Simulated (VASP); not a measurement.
WO3 (mix):

```xyz
8
Lattice="5.3031 0.0000 0.0000 0.0000 5.3031 0.0000 0.0000 0.0000 3.9348" Properties=species:S:1:pos:R:3 pbc="T T T"
W     2.6515    0.0000    3.6735
W     0.0000    2.6515    0.2613
O     1.3258    3.9773    0.0000
O     3.9773    3.9773    0.0000
O     3.9773    1.3258    0.0000
O     1.3258    1.3258    0.0000
O     2.6515    0.0000    1.9438
O     0.0000    2.6515    1.9910
```

| Item | Value |
| --- | --- |
| Program | VASP 6.6.1 |
| Task | relaxation of cell and atoms |
| Functional | PBEsol |
| Potentials or basis | VASP PAW PBE potentials, release 64 (W_sv, O) |
| Cutoff | 600 eV |
| k mesh | 4 × 4 × 6 |
| Occupations | gaussian, width 0.1 eV |
| Spin | no spin polarisation |

At the start: pressure 4.4 GPa; volume 13.83 Å³/atom.

Problem. Where does the relaxation end?

Solution. Over 14 steps the energy falls by 7.6 meV/atom and the volume is 13.92 Å³/atom (+0.6 %); space group P4/nmm (No. 129, to 0.05 Å).

Step by step:
| step | energy change (eV) | largest force (eV/Å) | pressure (GPa) | volume (Å³) |
| --- | --- | --- | --- | --- |
| 1 | 0.0000 | 1.4045 | 4.42 | 110.66 |
| 2 | 0.5362 | 2.5955 | -11.70 | 116.87 |
| 3 | -0.0502 | 0.1177 | 0.12 | 111.89 |
| 4 | -0.0506 | 0.0638 | 0.40 | 111.80 |
| 5 | -0.0506 | 0.0853 | 0.48 | 111.78 |
| 6 | -0.0531 | 0.2488 | -1.51 | 112.51 |
| 7 | -0.0555 | 0.1389 | -0.68 | 112.21 |
| 8 | -0.0598 | 0.1003 | -0.25 | 111.72 |
| 9 | -0.0608 | 0.0789 | 0.06 | 111.40 |
| 10 | -0.0609 | 0.0760 | 0.08 | 111.36 |
| 11 | -0.0608 | 0.0726 | 0.16 | 111.29 |
| 12 | -0.0609 | 0.0753 | 0.12 | 111.33 |
| 13 | -0.0605 | 0.1576 | -0.26 | 111.43 |
| 14 | -0.0610 | 0.0464 | -0.01 | 111.37 |

Final structure:
```
CELL_PARAMETERS angstrom
5.33361 0.00000 0.00000
0.00000 5.33361 0.00000
0.00000 0.00000 3.91479
ATOMIC_POSITIONS crystal
W 0.50000 0.00000 0.93940
W 0.00000 0.50000 0.06060
O 0.25000 0.75000 0.00000
O 0.75000 0.75000 0.00000
O 0.75000 0.25000 0.00000
O 0.25000 0.25000 0.00000
O 0.50000 0.00000 0.48681
O 0.00000 0.50000 0.51319
```

Caveat: the PAW data sets were made with another functional, which shifts forces and pressure a little.

The PBEsol cell relaxation behind this (8 atoms in its input) took 13 min of wall time on one MPI rank of Intel Xeon Platinum 8259CL (Skylake/Cascade Lake). The command was `mpirun -np 1 vasp_std > vasp.out`. The host was shared, so the time is rough.
